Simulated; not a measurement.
# CdTe: stress in a strained cell

CdTe is deformed so: equal xy, yz and zx engineering shear strains of +1 %. What stress and forces result, by LAPW, PAW and all-electron datasets made for the crystal?

Computed with an electronic-structure code (DFT PBE, scalar-relativistic, unless a step's input says otherwise).

## Step 1: Starting point

The structure is hexagonal, space group P6_3mc (No. 186). Conventional cell: a = 4.633 Å, b = 4.633 Å, c = 7.602 Å, α = 90.00°, β = 90.00°, γ = 120.00°. Around Cd (site symmetry 3m) lie 4 Te at 2.84 to 2.85 Å. Around Te (site symmetry 3m) lie 4 Cd at 2.84 to 2.85 Å.

Coordinates:

```
CELL_PARAMETERS angstrom
4.63327 0.00000 0.00000
-2.31663 4.01253 0.00000
0.00000 0.00000 7.60243
ATOMIC_POSITIONS crystal
Cd 0.33333 0.66667 0.00036
Cd 0.66667 0.33333 0.50036
Te 0.33333 0.66667 0.37464
Te 0.66667 0.33333 0.87464
```

Atoms are numbered in the order of the input: Cd1, Cd2, Te3, Te4.

## Step 2: After the deformation

Space group P6_3mc before, P1 after.

## Step 3: LAPW, all electrons

input.yaml

```yaml
crystal:
  lattice:
    - [4.6332671542, 0.0231663358, 0.0231663358]
    - [-2.2965709418, 4.0009438902, 0.0084794674]
    - [0.0380121609, 0.0380121609, 7.60243218]
  atoms:
    - { symbol: Cd, position: [0.3333333333, 0.6666666667, 0.00036456] }
    - { symbol: Cd, position: [0.6666666667, 0.3333333333, 0.50036456] }
    - { symbol: Te, position: [0.3333333333, 0.6666666667, 0.37463544] }
    - { symbol: Te, position: [0.6666666667, 0.3333333333, 0.87463544] }
kpoints:
  mp_grid: { grid: [8, 8, 4] }
  band_path:
    path:
      - [0.0, 0.0, 0.0]
      - [0.0, -0.5, 0.0]
      - [0.0, 0.0, 0.5]
      - [0.0, 0.0, 0.0]
      - [-0.5, 0.0, 0.0]
      - [-0.5, 0.5, -0.5]
      - [0.0, 0.0, 0.0]
      - [-0.5, 0.0, -0.5]
      - [-0.5, 0.5, 0.0]
    npoints: 5
scf:
  occupations: { method: fermi_dirac, width: 0.01 }
hamiltonian:
  xc: pbe
  pseudopotentials: { kind: all_electron, lapw: { basis_error: 0.0005 } }
output:
  forces: true
  stress: true
  eigenvalues: true
```

Command:

```bash
> dft run input.yaml --threads 1 --pin off --max-ram 4096MiB --backend cpu --events-out ev --progress --plain --runs-dir out
```

The log of the run, cut to the lines that bear on the results:

```text
LAPW: plane waves up to 8.382 Å⁻¹, error target 5.0e-4 eV per atom; small_component_spin mean_spin; Cd in spheres of 1.423 Å, 20 of its electrons in bands, Dirac shells []; Te in spheres of 1.403 Å, 24 of its electrons in bands, Dirac shells []
[...]
Pseudopotentials: kind: all_electron
Pseudopotential: Cd, LAPW, valence charge 20, Koelling and Harmon's equation, gaussian nucleus
Pseudopotential: Te, LAPW, valence charge 24, Koelling and Harmon's equation, gaussian nucleus
Functional definition: PBE
[...]
Crystal: 4 atoms, lattice volume = 141.327 Å³
Basis set: ecut = 267.667552400687 eV, 1393 PW (Γ), exchange–correlation at level 2
Bands: 53, of which v1, the nominal top of the filled ones, is band 44 counted from 1 (43 counted from 0)
Symmetry: 1 space group operations
Space group: P1 (ITA 1), of the structure as read, at distance tolerance 5.2e-5 Å
k-points: 132 of 256 (time reversal used)
[...]
SCF iter   1: F=—  HF=-674241.912769 eV  |F-HF|=—  |Δ(HF+E_count)|=         —  Δρ=1.99e-2  dr2=1.20e0  ethr=1.36e-3  ⟨swp⟩=2.0  Hψ=44962  notcnv=0
[...]
the basis was enlarged: its passes take 170.9 KiB over the memory plan, 1 of 1 planned eigensolver slots
[...]
SCF iter   9: F=-674241.443345 eV  HF=-674241.443345 eV  |F-HF|=3.82e-8  |Δ(HF+E_count)|=   1.57e-6  Δρ=4.18e-6  dr2=4.38e-8  ethr=9.43e-10  ⟨swp⟩=3.0  Hψ=21581  notcnv=0
[...]
NSCF: frozen V_eff on 41 k-points
SCF converged after 9 iterations
Free energy (F): -674241.443345 eV
[...]
E sigma→0 (E₀):  -674241.443345 eV
Fermi energy:    8.625279 eV
[...]
--- Forces (eV/Å), atoms counted from 1 ---
  atom   1  Cd    -0.07434115    -0.03114900     0.00106228
  atom   2  Cd     0.01045363    -0.03264814    -0.00042369
  atom   3  Te    -0.02193542     0.03265595     0.00084284
  atom   4  Te     0.08581279     0.03113069    -0.00149541
[...]
--- Stress (GPa, compression-positive) ---
        0.989950      -0.264209      -0.164581
       -0.264209       0.987379      -0.164487
       -0.164581      -0.164487       0.988291
  P = ⅓ Tr σ = 0.9885 GPa (9.885 kbar)
--- Band table (eV; the first three rows and the last of 132) ---
[...]
```

Wall time 6.2 min (1 thread of Intel Xeon Platinum 8488C (Sapphire Rapids), shared host); peak memory 1.4 GiB.

This run gives: pressure 0.99 GPa; gap 0.68 eV, direct at Γ; largest force 0.091 eV/Å.

## Step 4: Frozen-core PAW

input.yaml

```yaml
crystal:
  lattice:
    - [4.6332671542, 0.0231663358, 0.0231663358]
    - [-2.2965709418, 4.0009438902, 0.0084794674]
    - [0.0380121609, 0.0380121609, 7.60243218]
  atoms:
    - { symbol: Cd, position: [0.3333333333, 0.6666666667, 0.00036456] }
    - { symbol: Cd, position: [0.6666666667, 0.3333333333, 0.50036456] }
    - { symbol: Te, position: [0.3333333333, 0.6666666667, 0.37463544] }
    - { symbol: Te, position: [0.6666666667, 0.3333333333, 0.87463544] }
kpoints:
  mp_grid: { grid: [8, 8, 4] }
scf:
  occupations: { method: fermi_dirac, width: 0.01 }
hamiltonian:
  xc: pbe
  pseudopotentials: { kind: paw }
output:
  forces: true
  stress: true
  eigenvalues: true
  efg: { contact_densities: true }
  write_density: true
  write_potential: true
  elf: true
  volumetric_format: npy
```

Command:

```bash
> dft run input.yaml --threads 1 --pin off --max-ram 4096MiB --backend cpu --events-out ev --progress --plain --runs-dir out
```

The log of the run, cut to the lines that bear on the results:

```text
Cd, Te: output.efg is read without spin–orbit coupling, which moves field gradients at and beside such atoms by some per cent and up to a factor of two; PAW files take it under magnetization.noncollinear and magnetization.spin_orbit
[...]
Pseudopotentials: kind: paw
Pseudopotential: Cd, paw, valence charge 20, recommended cutoff 420 eV (normal)
Pseudopotential: Te, paw, valence charge 16, recommended cutoff 420 eV (normal)
Functional definition: PBE
[...]
Crystal: 4 atoms, lattice volume = 141.327 Å³
Basis set: ecut = 420 eV, 2769 PW (Γ), exchange–correlation on 64×64×108 points (8 copies of the dense FFT grid, shifted against one another)
Bands: 44, of which v1, the nominal top of the filled ones, is band 36 counted from 1 (35 counted from 0)
Symmetry: 1 space group operations
Space group: P1 (ITA 1), of the structure as read, at distance tolerance 5.2e-5 Å
[...]
--- Stress (GPa, compression-positive) ---
        0.978569      -0.264291      -0.164688
       -0.264291       0.976014      -0.164583
       -0.164688      -0.164583       0.976789
  P = ⅓ Tr σ = 0.9771 GPa (9.771 kbar)
--- PAW observables at the nuclei: V_zz in 10²¹ V/m², potentials from the cell's mean, atoms counted from 1 ---
  atom   1  Cd V_zz =    +0.697945   η = 0.9641   by run symmetry: allowed
            electrostatic potential = -7703.868777 V   contact ρ = 1035920.103570 e/Å³
  atom   2  Cd V_zz =    -0.495319   η = 0.2435   by run symmetry: allowed
            electrostatic potential = -7703.869117 V   contact ρ = 1035920.081013 e/Å³
  atom   3  Te V_zz =    +1.291166   η = 0.4356   by run symmetry: allowed
            electrostatic potential = -8645.956834 V   contact ρ = 1468716.770740 e/Å³
  atom   4  Te V_zz =    +0.986257   η = 0.4186   by run symmetry: allowed
            electrostatic potential = -8645.956608 V   contact ρ = 1468716.769943 e/Å³
--- Band table (eV; the first three rows and the last of 132) ---
[...]
```

It took 62 s on 1 thread of Intel Xeon Platinum 8488C (Sapphire Rapids), shared host; peak memory 0.82 GiB.

This run gives: pressure 0.98 GPa; gap on the k mesh 0.68 eV; largest force 0.091 eV/Å; Vzz Cd1 0.70 (η = 0.96), Cd2 -0.50 (η = 0.24), Te3 1.29 (η = 0.44), Te4 0.99 (η = 0.42) (10²¹ V/m²).

Density in a lattice plane of the grid's cell (edges 4.63 and 7.60 Å, at 0.333 of the third edge), which holds Cd and Te.

Ten even steps from '0' (0.01 e/Å³) to '9' (23.39 e/Å³):
```
00000000011000
00000000355100
00000000255100
00000000011000
00000000000000
00000000000000
00000000000000
00000000010000
00000000255100
00000000498300
00000000255100
00000000010000
00000000000000
00000000000000
00000000000000
00000000000000
00000000000000
00000000000000
00000000000000
00000000000000
```
Columns run along the first of these edges and rows up along the second, over one cell in 14 and 20 even steps from the bottom left corner. Atoms in the plane (fractional): Cd at (0.67, 0.50), Te at (0.67, 0.87).

ELF in the same plane.

Values, 12 rows by 8 columns:
```
0.50 0.16 0.20 0.66 0.47 0.03 0.12 0.57
0.55 0.11 0.19 0.65 0.46 0.04 0.12 0.54
0.34 0.03 0.07 0.48 0.65 0.55 0.57 0.66
0.09 0.02 0.02 0.14 0.27 0.26 0.27 0.26
0.14 0.14 0.14 0.15 0.25 0.47 0.41 0.19
0.28 0.52 0.48 0.20 0.39 0.85 0.68 0.25
0.49 0.66 0.65 0.34 0.22 0.47 0.42 0.17
0.54 0.63 0.63 0.45 0.17 0.18 0.17 0.21
0.32 0.49 0.46 0.24 0.07 0.05 0.05 0.09
0.09 0.17 0.15 0.06 0.03 0.03 0.03 0.03
0.13 0.16 0.15 0.16 0.36 0.50 0.48 0.28
0.27 0.17 0.17 0.43 0.65 0.51 0.54 0.68
```
Columns run along the first of these edges and rows up along the second, over one cell in 8 and 12 even steps from the bottom left corner. Atoms in the plane (fractional): Cd at (0.67, 0.50), Te at (0.67, 0.87).

Both are smooth fields of the valence electrons: close to the nuclei they are not physical.

The highest ELF values outside the cores: 0.69 beside Te, off the lines to its neighbours, 1.3 Å from Te; 0.68 on the Te–Cd line, 1.3 Å from Te.

## Step 5: Datasets made for this crystal

input.yaml, as its differences from that of step 4:

```diff
@@ -16,3 +16,3 @@
   xc: pbe
-  pseudopotentials: { kind: paw }
+  pseudopotentials: { kind: all_electron, datasets: crystal }
 output:
@@ -22,5 +22 @@
   efg: { contact_densities: true }
-  write_density: true
-  write_potential: true
-  elf: true
-  volumetric_format: npy
```

Command:

```bash
> dft run input.yaml --threads 1 --pin off --max-ram 4096MiB --backend cpu --events-out ev --progress --plain --runs-dir out
```

The log of the run, cut to the lines that bear on the results:

```text
[...]
Cd, Te: output.efg is read without spin–orbit coupling, which moves field gradients at and beside such atoms by some per cent and up to a factor of two; PAW files take it under magnetization.noncollinear and magnetization.spin_orbit
[...]
Pseudopotentials: kind: all_electron
Pseudopotential: Cd, paw, valence charge 20, recommended cutoff 240 eV (normal), Koelling and Harmon's equation, gaussian nucleus
Pseudopotential: Te, paw, valence charge 16, recommended cutoff 240 eV (normal), Koelling and Harmon's equation, gaussian nucleus
Functional definition: PBE
[...]
Crystal: 4 atoms, lattice volume = 141.327 Å³
Basis set: ecut = 240 eV, 1183 PW (Γ), exchange–correlation on 48×48×80 points (8 copies of the dense FFT grid, shifted against one another)
Bands: 22, of which v1, the nominal top of the filled ones, is band 18 counted from 1 (17 counted from 0)
[...]
--- PAW observables at the nuclei: V_zz in 10²¹ V/m², potentials from the cell's mean, atoms counted from 1 ---
  atom   1  Cd V_zz =    +0.706155   η = 0.9684   by run symmetry: allowed
            electrostatic potential = -7703.795118 V   contact ρ = 1035900.517891 e/Å³
  atom   2  Cd V_zz =    -0.502273   η = 0.2405   by run symmetry: allowed
            electrostatic potential = -7703.795634 V   contact ρ = 1035900.496353 e/Å³
  atom   3  Te V_zz =    +1.274031   η = 0.4357   by run symmetry: allowed
            electrostatic potential = -8645.944642 V   contact ρ = 1468557.974266 e/Å³
  atom   4  Te V_zz =    +0.976309   η = 0.4252   by run symmetry: allowed
            electrostatic potential = -8645.944358 V   contact ρ = 1468557.973308 e/Å³
--- Band table (eV; the first three rows and the last of 132) ---
  k-point 0: bands = ["-2.7157", "-2.3513", "0.0957", "0.0989", "0.1039", "0.1428", "0.1460", "0.3120", "0.3128", "0.3413", "0.3414", "0.6501", "4.0394", "7.5166", "7.5435", "8.1947", "8.2617", "8.2854", "8.9641", "9.8977"]
[...]
```

Wall time 60 s (1 thread of Intel Xeon Platinum 8488C (Sapphire Rapids), shared host); peak memory 1.5 GiB.

This run gives: pressure 0.99 GPa; gap on the k mesh 0.68 eV; largest force 0.091 eV/Å; Vzz Cd1 0.71 (η = 0.97), Cd2 -0.50 (η = 0.24), Te3 1.27 (η = 0.44), Te4 0.98 (η = 0.43) (10²¹ V/m²).

## Step 6: Side by side

Stress (GPa, compression positive):

```csv
method,xx,yy,zz,yz,xz,xy
LAPW,0.99,0.99,0.99,-0.16,-0.16,-0.26
PAW,0.98,0.98,0.98,-0.16,-0.16,-0.26
crystal datasets,0.99,0.99,0.99,-0.16,-0.16,-0.26
```

Forces (eV/Å):

```csv
atom,LAPW x,LAPW y,LAPW z,PAW x,PAW y,PAW z,crystal datasets x,crystal datasets y,crystal datasets z
Cd1,-0.074,-0.031,0.001,-0.074,-0.031,0.001,-0.074,-0.031,0.001
Cd2,0.010,-0.033,0.000,0.010,-0.033,0.000,0.010,-0.033,0.000
Te3,-0.022,0.033,0.001,-0.022,0.033,0.001,-0.022,0.033,0.001
Te4,0.086,0.031,-0.001,0.086,0.031,-0.001,0.086,0.031,-0.002
```

```
          method  pressure (GPa)  gap on the k mesh (eV)  largest force (eV/Å)  Vzz Cd1 (10²¹ V/m²)  Vzz Cd2 (10²¹ V/m²)  Vzz Te3 (10²¹ V/m²)  SCF cycles, all passes
            LAPW            0.99                    0.68                 0.091                    –                    –                    –                       9
             PAW            0.98                    0.68                 0.091                 0.70                -0.50                 1.29                       7
crystal datasets            0.99                    0.68                 0.091                 0.71                -0.50                 1.27                       9
```

## Step 7: Outcome

```
                                 quantity                                           value
                                 pressure  LAPW 0.99, PAW 0.98, crystal datasets 0.99 GPa
largest shear or deviatoric stress (LAPW)                                        0.26 GPa
```

In words: The largest part of the stress beyond the pressure is 0.26 GPa in size, in the xy component; the atoms are carried along and not relaxed. No run of the undeformed cell stands beside it, so the pressure holds what the given cell had before the change. PAW: stress within 0.01 GPa of LAPW, forces within 1 meV/Å. Crystal datasets: stress within 0.01 GPa of LAPW, forces within 1 meV/Å. Spin-orbit coupling is left out, though the cell holds Te; in elements this heavy it can shift bands and gaps by tenths of an eV.

These are semilocal Kohn-Sham gaps, which aren't the measured quantity. Such gaps usually fall short of the measured ones; spin-orbit coupling, left out here, narrows gaps with Te, so the two errors partly cancel.
